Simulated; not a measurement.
**La3In (antiAuCu3): zero-pressure volume and bulk modulus with PBE + D4**

What volume and stiffness does PBE + D4 give for La3In (antiAuCu3)?

Computed with an electronic-structure code (DFT PBE + D4, scalar-relativistic, plane waves, PAW, unless a step's input says otherwise).

**Experimental background.**

“Interstitial anionic electrons involved superconductivity and T-linear resistivity behavior in electride La3In”, 2024, arxiv:2410.10443 reports, for a powder of La3In: lattice constant a 5.0785 ± 0.0003 Å.

The results are compared with them further down.

## (1) The starting structure

It takes space group Pm-3m (No. 221, cubic). The conventional cell has a = 5.085 Å, b = 5.085 Å, c = 5.085 Å, α = 90.00°, β = 90.00°, γ = 90.00°. La (site symmetry 4/mmm) has 8 La at 3.60 Å and 4 In at 3.60 Å as nearest neighbours. In (site symmetry m-3m) has 12 La at 3.60 Å as nearest neighbours.

Structure file:

```cif
data_structure
_symmetry_space_group_name_H-M 'Pm-3m'
_symmetry_Int_Tables_number 221
_cell_length_a 5.0854
_cell_length_b 5.0854
_cell_length_c 5.0854
_cell_angle_alpha 90.000
_cell_angle_beta 90.000
_cell_angle_gamma 90.000
_cell_volume 131.52
loop_
_atom_site_label
_atom_site_type_symbol
_atom_site_symmetry_multiplicity
_atom_site_Wyckoff_symbol
_atom_site_fract_x
_atom_site_fract_y
_atom_site_fract_z
_atom_site_occupancy
La1 La 3 c 0.00000 0.50000 0.50000 1
In1 In 1 a 0.00000 0.00000 0.00000 1
```

At PBE, an earlier run found -0.32 GPa for this cell of 32.879 Å³/atom (6×6×6 mesh), no gap.

## (2) At the given cell

The input, input.yaml:

```yaml
crystal:
  lattice:
    - [5.085402317, 0.0, 0.0]
    - [0.0, 5.085402317, 0.0]
    - [0.0, 0.0, 5.085402317]
  atoms:
    - { symbol: La, position: [0.0, 0.5, 0.5] }
    - { symbol: La, position: [0.5, 0.5, 0.0] }
    - { symbol: La, position: [0.5, 0.0, 0.5] }
    - { symbol: In, position: [0.0, 0.0, 0.0] }
basis:
  ecutwfc: 420
  ecutrho_ratio: 4
kpoints:
  mp_grid: { grid: [6, 6, 6] }
hamiltonian:
  xc: pbe
  dispersion: d4
scf:
  occupations: { method: gaussian, width: 0.05 }
output:
  forces: true
  stress: true
  eigenvalues: true
```

Command:

```bash
$ dft run input.yaml --threads 4 --pin off --max-ram 6144MiB --backend cpu --events-out ev --progress --plain --runs-dir out
```

What it wrote (excerpt; [...] marks lines left out):

```text
Warning: RAYON_NUM_THREADS=4 ignored (pool sized by the plan → 4); use --threads N
[...]
Pseudopotentials: kind: paw
Pseudopotential: La, paw, valence charge 11, recommended cutoff 420 eV (normal), La.paw
Pseudopotential: In, paw, valence charge 13, recommended cutoff 420 eV (normal), In.paw
Functional definition: PBE
[...]
Crystal: 4 atoms, lattice volume = 131.515 Å³
Basis set: ecut = 420 eV, 2553 PW (Γ), exchange–correlation on 72×72×72 points (8 copies of the dense FFT grid, shifted against one another)
Bands: 28, of which v1, the nominal top of the filled ones, is band 23 counted from 1 (22 counted from 0)
Symmetry: 48 space group operations
Space group: Pm-3m (ITA 221), of the structure as read, at distance tolerance 5.1e-5 Å
k-points: 20 of 216
[...]
SCF iter   1: F=—  HF=-24350.641150 eV  |F-HF|=—  |Δ(HF+E_count)|=         —  Δρ=4.34e-3  dr2=6.38e-2  ethr=1.77e-3  ⟨swp⟩=5.5  Hψ=2606  notcnv=0
[...]
SCF iter   7: F=-24350.625767 eV  HF=-24350.625767 eV  |F-HF|=8.08e-9  |Δ(HF+E_count)|=   4.30e-8  Δρ=2.66e-6  dr2=1.81e-8  ethr=2.17e-10  ⟨swp⟩=9.2  Hψ=2741  notcnv=0
[...]
SCF converged after 7 iterations
Free energy (F): -24350.625767 eV
[...]
E sigma→0 (E₀):  -24350.621772 eV
Entropy (-TS):   -0.007991 eV (-1.998 meV/atom)
Fermi energy:    11.303000 eV
[...]
--- Forces (eV/Å), atoms counted from 1 ---
  atom   1  La     0.00000000    -0.00000000     0.00000000
  atom   2  La     0.00000000    -0.00000000     0.00000000
  atom   3  La     0.00000000    -0.00000000     0.00000000
  atom   4  In    -0.00000000    -0.00000000     0.00000000
[...]
--- Stress (GPa, compression-positive) ---
       -1.875375       0.000000       0.000000
        0.000000      -1.875375       0.000000
        0.000000       0.000000      -1.875375
  P = ⅓ Tr σ = -1.8754 GPa (-18.754 kbar)
--- Band table (eV; the first three rows and the last of 20) ---
[...]
```

Run time: 1.4 s. Hardware: 4 threads of Arm Neoverse V2, shared host; peak memory 0.49 GiB.

In short: volume 32.879 Å³/atom, pressure -1.88 GPa, no gap.

## (3) Stepping to 32.468 Å³/atom

input.yaml, as its differences from that of step 2:

```diff
@@ -2,5 +2,5 @@
   lattice:
-    - [5.085402317, 0.0, 0.0]
-    - [0.0, 5.085402317, 0.0]
-    - [0.0, 0.0, 5.085402317]
+    - [5.0641199569, 0.0, 0.0]
+    - [0.0, 5.0641199569, 0.0]
+    - [0.0, 0.0, 5.0641199569]
   atoms:
```

Command:

```bash
$ dft run input.yaml --threads 4 --pin off --max-ram 6144MiB --backend cpu --events-out ev --progress --plain --runs-dir out
```

What it wrote (excerpt; [...] marks lines left out):

```text
Warning: RAYON_NUM_THREADS=4 ignored (pool sized by the plan → 4); use --threads N
[...]
[... 4 set-up lines as earlier in the session ...]
[...]
Crystal: 4 atoms, lattice volume = 129.871 Å³
Basis set: ecut = 420 eV, 2517 PW (Γ), exchange–correlation on 72×72×72 points (8 copies of the dense FFT grid, shifted against one another)
Bands: 28, of which v1, the nominal top of the filled ones, is band 23 counted from 1 (22 counted from 0)
[... 2 set-up lines as earlier in the session ...]
k-points: 20 of 216
[...]
SCF iter   1: F=—  HF=-24350.658909 eV  |F-HF|=—  |Δ(HF+E_count)|=         —  Δρ=4.40e-3  dr2=6.48e-2  ethr=1.77e-3  ⟨swp⟩=5.5  Hψ=2550  notcnv=0
[...]
SCF iter   7: F=-24350.642798 eV  HF=-24350.642798 eV  |F-HF|=6.73e-9  |Δ(HF+E_count)|=   8.49e-8  Δρ=2.67e-6  dr2=1.59e-8  ethr=2.17e-10  ⟨swp⟩=8.9  Hψ=2640  notcnv=0
[...]
SCF converged after 7 iterations
Free energy (F): -24350.642798 eV
[...]
E sigma→0 (E₀):  -24350.639068 eV
Entropy (-TS):   -0.007461 eV (-1.865 meV/atom)
Fermi energy:    11.468914 eV
[...]
--- Forces (eV/Å), atoms counted from 1 ---
  atom   1  La     0.00000000     0.00000000    -0.00000000
  atom   2  La     0.00000000    -0.00000000     0.00000000
  atom   3  La     0.00000000    -0.00000000    -0.00000000
  atom   4  In     0.00000000     0.00000000     0.00000000
[...]
--- Stress (GPa, compression-positive) ---
       -1.436594       0.000000       0.000000
        0.000000      -1.436594       0.000000
        0.000000       0.000000      -1.436594
  P = ⅓ Tr σ = -1.4366 GPa (-14.366 kbar)
--- Band table (eV; the first three rows and the last of 20) ---
[...]
```

It took 1.4 s on 4 threads of Arm Neoverse V2, shared host; peak memory 0.49 GiB.

Read off: volume 32.468 Å³/atom, pressure -1.44 GPa, a metal on this mesh.

## (4) Stepping to 31.294 Å³/atom

input.yaml, as its differences from that of step 3:

```diff
@@ -2,5 +2,5 @@
   lattice:
-    - [5.0641199569, 0.0, 0.0]
-    - [0.0, 5.0641199569, 0.0]
-    - [0.0, 0.0, 5.0641199569]
+    - [5.0023440428, 0.0, 0.0]
+    - [0.0, 5.0023440428, 0.0]
+    - [0.0, 0.0, 5.0023440428]
   atoms:
```

Command:

```bash
$ dft run input.yaml --threads 4 --pin off --max-ram 6144MiB --backend cpu --events-out ev --progress --plain --runs-dir out
```

What it wrote (excerpt; [...] marks lines left out):

```text
Warning: RAYON_NUM_THREADS=4 ignored (pool sized by the plan → 4); use --threads N
[...]
[... 4 set-up lines as earlier in the session ...]
[...]
Crystal: 4 atoms, lattice volume = 125.176 Å³
Basis set: ecut = 420 eV, 2469 PW (Γ), exchange–correlation on 72×72×72 points (8 copies of the dense FFT grid, shifted against one another)
Bands: 28, of which v1, the nominal top of the filled ones, is band 23 counted from 1 (22 counted from 0)
[... 1 set-up line as earlier in the session ...]
Space group: Pm-3m (ITA 221), of the structure as read, at distance tolerance 5.0e-5 Å
k-points: 20 of 216
[...]
SCF iter   1: F=—  HF=-24350.680018 eV  |F-HF|=—  |Δ(HF+E_count)|=         —  Δρ=4.53e-3  dr2=6.53e-2  ethr=1.77e-3  ⟨swp⟩=5.5  Hψ=2663  notcnv=0
[...]
SCF iter   6: F=-24350.664390 eV  HF=-24350.664390 eV  |F-HF|=7.66e-9  |Δ(HF+E_count)|=   2.36e-7  Δρ=3.39e-6  dr2=1.21e-8  ethr=2.17e-10  ⟨swp⟩=8.9  Hψ=2898  notcnv=0
[...]
SCF converged after 6 iterations
Free energy (F): -24350.664390 eV
[...]
E sigma→0 (E₀):  -24350.661124 eV
Entropy (-TS):   -0.006531 eV (-1.633 meV/atom)
Fermi energy:    11.960814 eV
[...]
--- Forces (eV/Å), atoms counted from 1 ---
  atom   1  La     0.00000000     0.00000000     0.00000000
  atom   2  La     0.00000000    -0.00000000    -0.00000000
  atom   3  La    -0.00000000    -0.00000000    -0.00000000
  atom   4  In    -0.00000000    -0.00000000    -0.00000000
[...]
--- Stress (GPa, compression-positive) ---
        0.014053       0.000000       0.000000
       -0.000000       0.014053       0.000000
        0.000000       0.000000       0.014053
  P = ⅓ Tr σ = 0.0141 GPa (0.141 kbar)
--- Band table (eV; the first three rows and the last of 20) ---
[...]
```

Run time: 1.3 s. Hardware: 4 threads of Arm Neoverse V2, shared host; peak memory 0.49 GiB.

Read off: volume 31.294 Å³/atom, pressure 0.01 GPa, no gap.

## (5) Volume × 0.98 of the new zero

input.yaml, as its differences from that of step 4:

```diff
@@ -2,5 +2,5 @@
   lattice:
-    - [5.0023440428, 0.0, 0.0]
-    - [0.0, 5.0023440428, 0.0]
-    - [0.0, 0.0, 5.0023440428]
+    - [4.9687702524, 0.0, 0.0]
+    - [0.0, 4.9687702524, 0.0]
+    - [0.0, 0.0, 4.9687702524]
   atoms:
```

Command:

```bash
$ dft run input.yaml --threads 4 --pin off --max-ram 6144MiB --backend cpu --events-out ev --progress --plain --runs-dir out
```

What it wrote (excerpt; [...] marks lines left out):

```text
Warning: RAYON_NUM_THREADS=4 ignored (pool sized by the plan → 4); use --threads N
[...]
[... 4 set-up lines as earlier in the session ...]
[...]
Crystal: 4 atoms, lattice volume = 122.672 Å³
Basis set: ecut = 420 eV, 2373 PW (Γ), exchange–correlation on 72×72×72 points (8 copies of the dense FFT grid, shifted against one another)
Bands: 28, of which v1, the nominal top of the filled ones, is band 23 counted from 1 (22 counted from 0)
[... 2 set-up lines as earlier in the session ...]
k-points: 20 of 216
[...]
SCF iter   1: F=—  HF=-24350.673449 eV  |F-HF|=—  |Δ(HF+E_count)|=         —  Δρ=4.57e-3  dr2=6.54e-2  ethr=1.77e-3  ⟨swp⟩=5.5  Hψ=2592  notcnv=0
[...]
SCF iter   7: F=-24350.657255 eV  HF=-24350.657255 eV  |F-HF|=2.74e-9  |Δ(HF+E_count)|=   2.60e-8  Δρ=2.52e-6  dr2=1.00e-8  ethr=2.17e-10  ⟨swp⟩=8.8  Hψ=2537  notcnv=0
[...]
SCF converged after 7 iterations
Free energy (F): -24350.657255 eV
[...]
E sigma→0 (E₀):  -24350.654081 eV
Entropy (-TS):   -0.006347 eV (-1.587 meV/atom)
Fermi energy:    12.236597 eV
[...]
--- Forces (eV/Å), atoms counted from 1 ---
  atom   1  La     0.00000000     0.00000000     0.00000000
  atom   2  La     0.00000000    -0.00000000    -0.00000000
  atom   3  La     0.00000000    -0.00000000    -0.00000000
  atom   4  In    -0.00000000     0.00000000    -0.00000000
[...]
--- Stress (GPa, compression-positive) ---
        0.914400       0.000000       0.000000
        0.000000       0.914400       0.000000
        0.000000       0.000000       0.914400
  P = ⅓ Tr σ = 0.9144 GPa (9.144 kbar)
--- Band table (eV; the first three rows and the last of 20) ---
[...]
```

Run time: 1.3 s. Hardware: 4 threads of Arm Neoverse V2, shared host; peak memory 0.49 GiB.

This gives: volume 30.668 Å³/atom, pressure 0.91 GPa, metallic.

## (6) Volume × 1.02 of the new zero

input.yaml, as its differences from that of step 5:

```diff
@@ -2,5 +2,5 @@
   lattice:
-    - [4.9687702524, 0.0, 0.0]
-    - [0.0, 4.9687702524, 0.0]
-    - [0.0, 0.0, 4.9687702524]
+    - [5.0354731145, 0.0, 0.0]
+    - [0.0, 5.0354731145, 0.0]
+    - [0.0, 0.0, 5.0354731145]
   atoms:
```

Command:

```bash
$ dft run input.yaml --threads 4 --pin off --max-ram 6144MiB --backend cpu --events-out ev --progress --plain --runs-dir out
```

What it wrote (excerpt; [...] marks lines left out):

```text
Warning: RAYON_NUM_THREADS=4 ignored (pool sized by the plan → 4); use --threads N
[...]
[... 4 set-up lines as earlier in the session ...]
[...]
Crystal: 4 atoms, lattice volume = 127.679 Å³
Basis set: ecut = 420 eV, 2517 PW (Γ), exchange–correlation on 72×72×72 points (8 copies of the dense FFT grid, shifted against one another)
Bands: 28, of which v1, the nominal top of the filled ones, is band 23 counted from 1 (22 counted from 0)
[... 2 set-up lines as earlier in the session ...]
k-points: 20 of 216
[...]
SCF iter   1: F=—  HF=-24350.675046 eV  |F-HF|=—  |Δ(HF+E_count)|=         —  Δρ=4.46e-3  dr2=6.49e-2  ethr=1.77e-3  ⟨swp⟩=5.4  Hψ=2557  notcnv=0
[...]
SCF iter   6: F=-24350.658153 eV  HF=-24350.658153 eV  |F-HF|=3.37e-8  |Δ(HF+E_count)|=   1.25e-7  Δρ=1.09e-5  dr2=8.87e-8  ethr=2.17e-10  ⟨swp⟩=7.8  Hψ=3101  notcnv=0
[...]
SCF converged after 6 iterations
Free energy (F): -24350.658153 eV
[...]
E sigma→0 (E₀):  -24350.654716 eV
Entropy (-TS):   -0.006876 eV (-1.719 meV/atom)
Fermi energy:    11.694983 eV
[...]
--- Forces (eV/Å), atoms counted from 1 ---
  atom   1  La     0.00000000    -0.00000000    -0.00000000
  atom   2  La     0.00000000    -0.00000000     0.00000000
  atom   3  La     0.00000000    -0.00000000     0.00000000
  atom   4  In    -0.00000000     0.00000000     0.00000000
[...]
--- Stress (GPa, compression-positive) ---
       -0.797562       0.000000       0.000000
       -0.000000      -0.797562       0.000000
        0.000000       0.000000      -0.797562
  P = ⅓ Tr σ = -0.7976 GPa (-7.976 kbar)
--- Band table (eV; the first three rows and the last of 20) ---
[...]
```

Wall time 1.3 s (4 threads of Arm Neoverse V2, shared host); peak memory 0.49 GiB.

Read off: volume 31.920 Å³/atom, pressure -0.80 GPa, a metal on this mesh.

## (7) Volume × 0.96 of the new zero

input.yaml, as its differences from that of step 6:

```diff
@@ -2,5 +2,5 @@
   lattice:
-    - [5.0354731145, 0.0, 0.0]
-    - [0.0, 5.0354731145, 0.0]
-    - [0.0, 0.0, 5.0354731145]
+    - [4.9347365113, 0.0, 0.0]
+    - [0.0, 4.9347365113, 0.0]
+    - [0.0, 0.0, 4.9347365113]
   atoms:
```

Command:

```bash
$ dft run input.yaml --threads 4 --pin off --max-ram 6144MiB --backend cpu --events-out ev --progress --plain --runs-dir out
```

What it wrote (excerpt; [...] marks lines left out):

```text
Warning: RAYON_NUM_THREADS=4 ignored (pool sized by the plan → 4); use --threads N
[...]
[... 4 set-up lines as earlier in the session ...]
[...]
Crystal: 4 atoms, lattice volume = 120.169 Å³
Basis set: ecut = 420 eV, 2325 PW (Γ), exchange–correlation on 72×72×72 points (8 copies of the dense FFT grid, shifted against one another)
Bands: 28, of which v1, the nominal top of the filled ones, is band 23 counted from 1 (22 counted from 0)
[... 1 set-up line as earlier in the session ...]
Space group: Pm-3m (ITA 221), of the structure as read, at distance tolerance 4.9e-5 Å
k-points: 20 of 216
[...]
SCF iter   1: F=—  HF=-24350.651356 eV  |F-HF|=—  |Δ(HF+E_count)|=         —  Δρ=4.61e-3  dr2=6.48e-2  ethr=1.77e-3  ⟨swp⟩=5.2  Hψ=2601  notcnv=0
[...]
SCF iter   7: F=-24350.635334 eV  HF=-24350.635334 eV  |F-HF|=3.12e-9  |Δ(HF+E_count)|=   3.62e-8  Δρ=2.56e-6  dr2=1.09e-8  ethr=2.17e-10  ⟨swp⟩=8.7  Hψ=2508  notcnv=0
[...]
SCF converged after 7 iterations
Free energy (F): -24350.635334 eV
[...]
E sigma→0 (E₀):  -24350.632267 eV
Entropy (-TS):   -0.006134 eV (-1.534 meV/atom)
Fermi energy:    12.524319 eV
[...]
--- Forces (eV/Å), atoms counted from 1 ---
  atom   1  La     0.00000000    -0.00000000    -0.00000000
  atom   2  La     0.00000000    -0.00000000    -0.00000000
  atom   3  La     0.00000000    -0.00000000     0.00000000
  atom   4  In    -0.00000000     0.00000000    -0.00000000
[...]
--- Stress (GPa, compression-positive) ---
        1.906483      -0.000000       0.000000
       -0.000000       1.906483       0.000000
        0.000000       0.000000       1.906483
  P = ⅓ Tr σ = 1.9065 GPa (19.065 kbar)
--- Band table (eV; the first three rows and the last of 20) ---
[...]
```

Run time: 1.3 s. Hardware: 4 threads of Arm Neoverse V2, shared host; peak memory 0.48 GiB.

Read off: volume 30.042 Å³/atom, pressure 1.91 GPa, metallic.

## (8) Volume × 1.04 of the new zero

input.yaml, as its differences from that of step 7:

```diff
@@ -2,5 +2,5 @@
   lattice:
-    - [4.9347365113, 0.0, 0.0]
-    - [0.0, 4.9347365113, 0.0]
-    - [0.0, 0.0, 4.9347365113]
+    - [5.0681719081, 0.0, 0.0]
+    - [0.0, 5.0681719081, 0.0]
+    - [0.0, 0.0, 5.0681719081]
   atoms:
```

Command:

```bash
$ dft run input.yaml --threads 4 --pin off --max-ram 6144MiB --backend cpu --events-out ev --progress --plain --runs-dir out
```

What it wrote (excerpt; [...] marks lines left out):

```text
Warning: RAYON_NUM_THREADS=4 ignored (pool sized by the plan → 4); use --threads N
[...]
[... 4 set-up lines as earlier in the session ...]
[...]
Crystal: 4 atoms, lattice volume = 130.183 Å³
Basis set: ecut = 420 eV, 2517 PW (Γ), exchange–correlation on 72×72×72 points (8 copies of the dense FFT grid, shifted against one another)
Bands: 28, of which v1, the nominal top of the filled ones, is band 23 counted from 1 (22 counted from 0)
[... 2 set-up lines as earlier in the session ...]
k-points: 20 of 216
[...]
SCF iter   1: F=—  HF=-24350.656091 eV  |F-HF|=—  |Δ(HF+E_count)|=         —  Δρ=4.40e-3  dr2=6.46e-2  ethr=1.77e-3  ⟨swp⟩=5.6  Hψ=2588  notcnv=0
[...]
SCF iter   7: F=-24350.639926 eV  HF=-24350.639926 eV  |F-HF|=8.02e-9  |Δ(HF+E_count)|=   9.33e-8  Δρ=2.72e-6  dr2=1.71e-8  ethr=2.17e-10  ⟨swp⟩=9.1  Hψ=2632  notcnv=0
[...]
SCF converged after 7 iterations
Free energy (F): -24350.639926 eV
[...]
E sigma→0 (E₀):  -24350.636147 eV
Entropy (-TS):   -0.007559 eV (-1.890 meV/atom)
Fermi energy:    11.437186 eV
[...]
--- Forces (eV/Å), atoms counted from 1 ---
  atom   1  La     0.00000000    -0.00000000    -0.00000000
  atom   2  La     0.00000000    -0.00000000     0.00000000
  atom   3  La     0.00000000    -0.00000000     0.00000000
  atom   4  In    -0.00000000     0.00000000     0.00000000
[...]
--- Stress (GPa, compression-positive) ---
       -1.522566       0.000000       0.000000
        0.000000      -1.522566       0.000000
        0.000000       0.000000      -1.522566
  P = ⅓ Tr σ = -1.5226 GPa (-15.226 kbar)
--- Band table (eV; the first three rows and the last of 20) ---
[...]
```

Run time: 1.4 s. Hardware: 4 threads of Arm Neoverse V2, shared host; peak memory 0.49 GiB.

Read off: volume 32.546 Å³/atom, pressure -1.52 GPa, metallic.

## (9) Energy and pressure against volume

Energies have the smearing extrapolated to zero and count from the lowest point.

```csv
volume (Å³/atom),energy (meV/atom),pressure (GPa)
30.042,7.21,1.91
30.668,1.76,0.91
31.294,0.00,0.01
31.920,1.60,-0.80
32.546,6.24,-1.52
```

volume (Å³/atom), energy (meV/atom) and a bar:
```
    30.04        7.2 ##############################
    30.67        1.8 #######
    31.29        0.0 
    31.92        1.6 #######
    32.55        6.2 ##########################
```

## (10) Summary of results

| quantity | value |
| --- | --- |
| V0 | 31.299 Å³/atom |
| B0 | 43 GPa |
| gap on the mesh | none (metal) |
| dispersion energy | -337 meV/atom |
| time in all | 9.4 s |

PBE + D4 puts the minimum at 31.30 Å³/atom, -4.8 % from the cell given, which stood at -0.3 GPa under PBE, with a bulk modulus of 43 GPa. Against the measured lattice constant a of La3In, 5.0785 Å (powder; “Interstitial anionic electrons involved superconductivity and T-linear resistivity behavior in electride La3In”, 2024, arxiv:2410.10443), the calculated 5.002 Å is off by -1.5 %. The calculation is for 0 K without zero-point motion.
